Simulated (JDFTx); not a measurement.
The system is TlBr.

```
CELL_PARAMETERS angstrom
3.98000 0.00000 0.00000
0.00000 3.98000 0.00000
0.00000 0.00000 3.98000
ATOMIC_POSITIONS crystal
Tl 0.00000 0.00000 0.00000
Br 0.50000 0.50000 0.50000
```

Base run:

| Item | Value |
| --- | --- |
| Program | JDFTx 1.7.0 (patched build) |
| Functional | PBEsol |
| Potentials or basis | PseudoDojo-SR-PBEsol-0.4.1-standard |
| Cutoff | 844 eV |
| Density cutoff | 6748 eV |
| k mesh | 7 × 7 × 7 |
| Occupations | fermi-dirac, width 0.05 eV |
| Spin | no spin polarisation |

Its results: band gap on the k mesh 2.19 eV, direct; pressure -1.2 GPa.

Task: The run is repeated on the same cell with these changes: functional from PBEsol to LDA; potentials or basis from PseudoDojo-SR-PBEsol-0.4.1-standard to PseudoDojo-SR-LDA-0.4.1-standard. What comes out?

Result: Band gap on the k mesh 2.14 eV, direct; pressure -2.8 GPa.

Caveats: the empty levels aren't tightly converged; spin-orbit coupling is left out, which as a rule narrows the gap of such compounds by several tenths of an eV; an odd mesh through Γ misses points on the zone boundary, where band edges often lie.

Wall time of the runs with 2 atoms in the input: LDA single point, 44 s; PBEsol single point, 45 s. They ran on one thread of Arm Neoverse V1. Launch command: `jdftx -c 1 -i TlBr.in -o TlBr.out`. Each time covers all that its run computed. The hosts were shared, so the times are rough.
